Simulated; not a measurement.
Structure: Sr₂GaSbO₆ (I4/m) from a database structure, at its r2SCAN minimum. It is tetragonal, I4/m (No. 87); conventional cell a = 5.535 Å, c = 7.963 Å, 12.20 Å³ an atom. Sr has 12 O at 2.61–2.99 Å; Ga has 6 O at 1.97–2.00 Å; Sb has 6 O at 1.98 Å; O has 1 Ga at 1.97 Å and 1 Sb at 1.98 Å and 4 Sr at 2.61–2.99 Å; O has 1 Sb at 1.98 Å and 1 Ga at 2.00 Å and 4 Sr at 2.77 Å.

```
CELL_PARAMETERS angstrom
-2.76743 2.76743 3.98128
2.76743 -2.76743 3.98128
2.76743 2.76743 -3.98128
ATOMIC_POSITIONS crystal
Sr 0.75000 0.25000 0.50000
Sr 0.25000 0.75000 0.50000
Ga 0.00000 0.00000 0.00000
Sb 0.50000 0.50000 0.00000
O 0.78511 0.71515 0.50026
O 0.28485 0.78511 0.06996
O 0.71515 0.21489 0.93004
O 0.21489 0.28485 0.49974
O 0.74868 0.74868 0.00000
O 0.25132 0.25132 0.00000
```

4 runs of a plane-wave code on this cell differ in the functional (and in the settings that go with it). Levels are in eV from each run's valence top; v1 is the last filled band, c1 the first empty one.

Run A, mean stress -0.3 GPa (compression positive):
```tsv
point	v4	v3	v2	v1	c1	c2
Γ	-0.63	-0.57	0.00	0.00	3.74	7.83
X	-1.20	-1.19	-0.72	-0.03	7.45	9.85
P	-1.07	-0.94	-0.56	-0.56	7.73	9.24
N	-0.60	-0.60	-0.52	-0.41	6.77	7.83
M	-0.98	-0.98	-0.79	-0.01	7.60	9.51
S	-0.95	-0.89	-0.88	-0.20	7.70	9.20
```

Run B, mean stress -5.2 GPa (compression positive):
```tsv
point	v4	v3	v2	v1	c1	c2
Γ	-0.68	-0.68	0.00	0.00	1.49	5.41
X	-1.20	-1.18	-0.90	-0.03	4.84	7.32
P	-1.12	-1.00	-0.53	-0.53	5.09	6.49
N	-0.63	-0.61	-0.53	-0.44	4.21	5.23
M	-1.02	-0.98	-0.98	-0.02	4.98	7.03
S	-1.05	-0.90	-0.83	-0.22	5.06	6.46
```

Run C, mean stress 0.0 GPa (compression positive):
```tsv
point	v4	v3	v2	v1	c1	c2
Γ	-0.66	-0.58	0.00	0.00	2.25	6.20
X	-1.18	-1.17	-0.85	-0.03	5.72	8.16
P	-1.09	-0.98	-0.52	-0.52	5.99	7.50
N	-0.61	-0.59	-0.53	-0.43	5.10	6.19
M	-0.96	-0.96	-0.95	-0.01	5.85	7.80
S	-1.01	-0.88	-0.84	-0.21	5.96	7.47
```

Run D, mean stress -0.7 GPa (compression positive):
```tsv
point	v4	v3	v2	v1	c1	c2
Γ	-0.63	-0.56	0.00	0.00	3.24	7.31
X	-1.19	-1.18	-0.71	-0.03	6.92	9.32
P	-1.06	-0.93	-0.55	-0.55	7.20	8.73
N	-0.60	-0.59	-0.52	-0.41	6.24	7.32
M	-0.97	-0.97	-0.78	0.00	7.07	8.98
S	-0.94	-0.88	-0.88	-0.20	7.17	8.68
```

Question: Match the runs to LDA, r2SCAN, HSE06, DDH-PBE0.

Answer: A is DDH-PBE0, B is LDA, C is r2SCAN, D is HSE06. In order of the gap: LDA 1.49, r2SCAN 2.25, HSE06 3.24, DDH-PBE0 3.74 eV.

No spin polarisation and no zero-point or thermal motion.

No spin-orbit coupling is included; it can move band edges with weight on the heavy atoms by tenths of an eV.

The program warns that its thresholds are loose for a hybrid's stress.

The meshes of the hybrids are coarse, so their gaps aren't converged to the digits shown.

Time and hardware: 8 timed runs behind this (inputs of 10 atoms) took 5.5 s to 3.5 min of wall time each (median 34 s), on 4 threads of Arm Neoverse V1. Of these: LDA single point, 5.5 s; PBE band structure, 9 s; r2SCAN single point, 11 s; PBE relaxation, 23 s; r2SCAN relaxation, 46 s; HSE06 single point, 2.1 min. Launch command: `dft run input.yaml --threads 4 --pin off --max-ram 7372MiB --backend cpu --events-out ev --progress --plain --runs-dir out`. The times give a sense of scale, and aren't a controlled comparison. The hosts were shared with other jobs. The program was a development build.
